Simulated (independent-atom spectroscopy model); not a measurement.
**CaZrS₃: neutron scattering length density**

Material: CaZrS₃, density 3.352 g/cm³ (from a DFT-relaxed cell). Calculated from tabulated bound coherent scattering lengths (real part) and cross sections, with absorption scaled as 1/v; nuclear scattering only.

Input settings:

```yaml
task: "neutron"
elements: ["Ca", "Zr", "S"]
counts: [1, 1, 3]
density: 3.352   # g/cm^3
wavelength: 0.5   # A
hydrogen: "none present"
```

Wavelength 0.5 Å.

| Property | Result |
| --- | --- |
| Scattering length density | 1.81 × 10⁻⁶ Å⁻² |
| Critical q | 0.00954 Å⁻¹ |
| Absorption coefficient | 0.00544 cm⁻¹ |
| Incoherent coefficient | 0.000807 cm⁻¹ |
| N × coherent cross section (no crystal structure) | 0.109 cm⁻¹ |
| 1/e length, absorption and incoherent | 1600 mm |
| X-ray scattering length density at Cu Kα (rₑNΣf₁, Henke) | 27.3 × 10⁻⁶ Å⁻² |
